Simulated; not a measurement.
## Sensitivity of the gradients in ZnO with fluorine replacing O to the input

This input was run with an electronic-structure code:

```yaml
crystal:
  lattice:
    - [6.498616, 0.0, 0.0]
    - [-4.873962, 8.4419498181, 0.0]
    - [0.0, 0.0, 10.411418]
  atoms:
    - { symbol: Zn, position: [0.1666666666, 0.2222222222, 0.25] }
    - { symbol: Zn, position: [0.1666666666, 0.2222222222, 0.75] }
    - { symbol: Zn, position: [0.1666666666, 0.5555555556, 0.25] }
    - { symbol: Zn, position: [0.1666666666, 0.5555555556, 0.75] }
    - { symbol: Zn, position: [0.1666666666, 0.8888888889, 0.25] }
    - { symbol: Zn, position: [0.1666666666, 0.8888888889, 0.75] }
    - { symbol: Zn, position: [0.6666666666, 0.2222222222, 0.25] }
    - { symbol: Zn, position: [0.6666666666, 0.2222222222, 0.75] }
    - { symbol: Zn, position: [0.6666666666, 0.5555555556, 0.25] }
    - { symbol: Zn, position: [0.6666666666, 0.5555555556, 0.75] }
    - { symbol: Zn, position: [0.6666666666, 0.8888888889, 0.25] }
    - { symbol: Zn, position: [0.6666666666, 0.8888888889, 0.75] }
    - { symbol: Zn, position: [0.3333333334, 0.1111111111, 0.0] }
    - { symbol: Zn, position: [0.3333333334, 0.1111111111, 0.5] }
    - { symbol: Zn, position: [0.3333333334, 0.4444444444, 0.0] }
    - { symbol: Zn, position: [0.3333333334, 0.4444444444, 0.5] }
    - { symbol: Zn, position: [0.3333333334, 0.7777777778, 0.0] }
    - { symbol: Zn, position: [0.3333333334, 0.7777777778, 0.5] }
    - { symbol: Zn, position: [0.8333333334, 0.1111111111, 0.0] }
    - { symbol: Zn, position: [0.8333333334, 0.1111111111, 0.5] }
    - { symbol: Zn, position: [0.8333333334, 0.4444444444, 0.0] }
    - { symbol: Zn, position: [0.8333333334, 0.4444444444, 0.5] }
    - { symbol: Zn, position: [0.8333333334, 0.7777777778, 0.0] }
    - { symbol: Zn, position: [0.8333333334, 0.7777777778, 0.5] }
    - { symbol: F, position: [0.3333333334, 0.1111111111, 0.189505] }
    - { symbol: O, position: [0.3333333334, 0.1111111111, 0.689505] }
    - { symbol: O, position: [0.3333333334, 0.4444444444, 0.189505] }
    - { symbol: O, position: [0.3333333334, 0.4444444444, 0.689505] }
    - { symbol: O, position: [0.3333333334, 0.7777777778, 0.189505] }
    - { symbol: O, position: [0.3333333334, 0.7777777778, 0.689505] }
    - { symbol: O, position: [0.8333333334, 0.1111111111, 0.189505] }
    - { symbol: O, position: [0.8333333334, 0.1111111111, 0.689505] }
    - { symbol: O, position: [0.8333333334, 0.4444444444, 0.189505] }
    - { symbol: O, position: [0.8333333334, 0.4444444444, 0.689505] }
    - { symbol: O, position: [0.8333333334, 0.7777777778, 0.189505] }
    - { symbol: O, position: [0.8333333334, 0.7777777778, 0.689505] }
    - { symbol: O, position: [0.1666666666, 0.2222222222, 0.439505] }
    - { symbol: O, position: [0.1666666666, 0.2222222222, 0.939505] }
    - { symbol: O, position: [0.1666666666, 0.5555555556, 0.439505] }
    - { symbol: O, position: [0.1666666666, 0.5555555556, 0.939505] }
    - { symbol: O, position: [0.1666666666, 0.8888888889, 0.439505] }
    - { symbol: O, position: [0.1666666666, 0.8888888889, 0.939505] }
    - { symbol: O, position: [0.6666666666, 0.2222222222, 0.439505] }
    - { symbol: O, position: [0.6666666666, 0.2222222222, 0.939505] }
    - { symbol: O, position: [0.6666666666, 0.5555555556, 0.439505] }
    - { symbol: O, position: [0.6666666666, 0.5555555556, 0.939505] }
    - { symbol: O, position: [0.6666666666, 0.8888888889, 0.439505] }
    - { symbol: O, position: [0.6666666666, 0.8888888889, 0.939505] }
total_charge: 1
kpoints:
  mp_grid: { grid: [3, 2, 2], shift: [0.5, 0.5, 0.5] }
scf:
  occupations: { method: fermi_dirac, width: 0.01 }
  initial_density: { chi_scale: 0.0 }
  convergence: { dr2_threshold: 1.0e-09 }
hamiltonian:
  xc: pbe
  pseudopotentials: { kind: paw }
output:
  forces: true
  stress: true
  populations: true
  efg:
    quadrupole_moments_barn: { Zn: 0.122, O: -0.02558 }
    contact_densities: true
```

It converged. Of its output the block on the nuclei alone is shown, without the SCF iterations, energies, forces and stress (one atom of each set, the first 14 sets):

```
--- PAW observables at the nuclei: V_zz in 10²¹ V/m², potentials from the cell's mean, atoms counted from 1 ---
  atom   1  Zn V_zz =    +6.549682   η = 0.1120   by run symmetry: allowed   C_q = +19.3212 MHz
            electrostatic potential = -3944.095562 V   contact ρ = 166591.354089 e/Å³
  atom   2  Zn V_zz =    +0.861998   η = 0.1726   by run symmetry: allowed   C_q = +2.5428 MHz
            electrostatic potential = -3945.199077 V   contact ρ = 166591.152770 e/Å³
  atom   3  Zn V_zz =    -0.578091   η = 0.3686   by run symmetry: allowed   C_q = -1.7053 MHz
            electrostatic potential = -3944.940566 V   contact ρ = 166590.919484 e/Å³
  atom   4  Zn V_zz =    +0.274560   η = 0.1098   by run symmetry: allowed   C_q = +0.8099 MHz
            electrostatic potential = -3945.319915 V   contact ρ = 166591.131696 e/Å³
  atom   5  Zn V_zz =    +6.740583   η = 0.0192   by run symmetry: allowed   C_q = +19.8844 MHz
            electrostatic potential = -3944.186058 V   contact ρ = 166591.633075 e/Å³
  atom   6  Zn V_zz =    +0.820321   η = 0.1651   by run symmetry: allowed   C_q = +2.4199 MHz
            electrostatic potential = -3945.225824 V   contact ρ = 166591.155807 e/Å³
  atom   7  Zn V_zz =    +6.553764   η = 0.1162   by run symmetry: allowed   C_q = +19.3333 MHz
            electrostatic potential = -3944.099405 V   contact ρ = 166591.383596 e/Å³
  atom   8  Zn V_zz =    +0.855764   η = 0.1678   by run symmetry: allowed   C_q = +2.5245 MHz
            electrostatic potential = -3945.199259 V   contact ρ = 166591.153758 e/Å³
  atom   9  Zn V_zz =    -0.501814   η = 0.4773   by run symmetry: allowed   C_q = -1.4803 MHz
            electrostatic potential = -3944.974403 V   contact ρ = 166591.128333 e/Å³
  atom  10  Zn V_zz =    +0.269594   η = 0.1375   by run symmetry: allowed   C_q = +0.7953 MHz
            electrostatic potential = -3945.319841 V   contact ρ = 166591.129984 e/Å³
  atom  11  Zn V_zz =    -0.478142   η = 0.8199   by run symmetry: allowed   C_q = -1.4105 MHz
            electrostatic potential = -3944.924522 V   contact ρ = 166591.322790 e/Å³
  atom  12  Zn V_zz =    +0.315438   η = 0.3417   by run symmetry: allowed   C_q = +0.9305 MHz
            electrostatic potential = -3945.294694 V   contact ρ = 166591.142172 e/Å³
  atom  13  Zn V_zz =    +6.968934   η = 0.0105   by run symmetry: allowed   C_q = +20.5580 MHz
            electrostatic potential = -3944.229341 V   contact ρ = 166591.797229 e/Å³
  atom  14  Zn V_zz =    -0.078986   η = 0.5832   by run symmetry: allowed   C_q = -0.2330 MHz
            electrostatic potential = -3945.016137 V   contact ρ = 166591.449322 e/Å³
```

**Question.** Can these gradients be trusted, and how do they compare with a run on standard settings?

**Answer.** As results of these settings, within the limits told below. Against the standard input the change is `scf.initial_density.chi_scale`: not typed → 0.0; `kpoints.mp_grid.shift`: not typed → [0.5, 0.5, 0.5]; `scf.convergence.dr2_threshold`: not typed → 1e-09. A site carries the number of its first atom; V_zz in 10²¹ V/m².

```csv
site,atom,V_zz standard,η standard,V_zz here,η here
Zn1,1,6.56,0.11,6.55,0.11
Zn5,5,6.76,0.02,6.74,0.02
Zn6,6,0.84,0.18,0.82,0.17
Zn13,13,6.99,0.01,6.97,0.01
F,25,-0.45,0.73,-0.45,0.73
O26,26,0.19,0.41,0.17,0.82
O28,28,-0.14,0.38,-0.11,0.41
O29,29,1.55,0.48,1.55,0.47
O30,30,-0.098,0.67,-0.13,0.34
O36,36,-0.097,0.67,-0.079,0.46
O33,33,1.59,0.41,1.56,0.44
O34,34,-0.15,0.38,-0.13,0.37
O46,46,-0.23,0.93,-0.25,0.68
```

The largest change of V_zz along a kept axis is on O30, from -0.098 to -0.13. In per cent, |V_zz| changes by -3 to 0 on Zn, -2 to 0 on O (all sites that start above 0.5). Where |V_zz| stays above 0.1 and the axes keep their order, η moves most on O26, from 0.41 to 0.82. On O45 (not in the table) V_xx and V_yy change places (or their axes turn by over 50°), so the two values of η hide a larger change. On O32 (not in the table) the largest principal value lies along another axis in the second run, so the two V_zz can't be compared directly. The table leaves out 35 of the 48 sites, with |V_zz| up to 6.58; their tensors move by 0.06 at most along any direction. The statements above cover all sites. SCF iterations: 11 and 16.

On the reference run: The defect repeats with the cell of 48 atoms, so it feels its images: sites between two images don't show the values beside a lone defect, and zeros or small values of η there can come from the images' arrangement. O and Zn carry a gradient in the pure host already, so the values there aren't the defect's effect alone. A uniform background compensates the cell's charge. With a gap of 0.5 eV on this mesh, small gradients can still move by 0.1 × 10²¹ V/m² or more as the k-mesh gets denser. The cell keeps the host's lattice, where the PBE pressure is 6 GPa (in a charged cell this depends on the convention for the mean potential). The neighbours have not yet relaxed around the defect (largest force 2.5 eV/Å), so a real crystal will differ.

Run times: of two timed runs behind this (inputs of 48 atoms), the shorter took 59 s of wall time and the longer 71 s, on 4 threads of Arm Neoverse V2. Launch command: `dft run input.yaml --threads 4 --pin off --max-ram 8192MiB --backend cpu --events-out ev --progress --plain --runs-dir out`. The machines were shared, and the program was a development build.
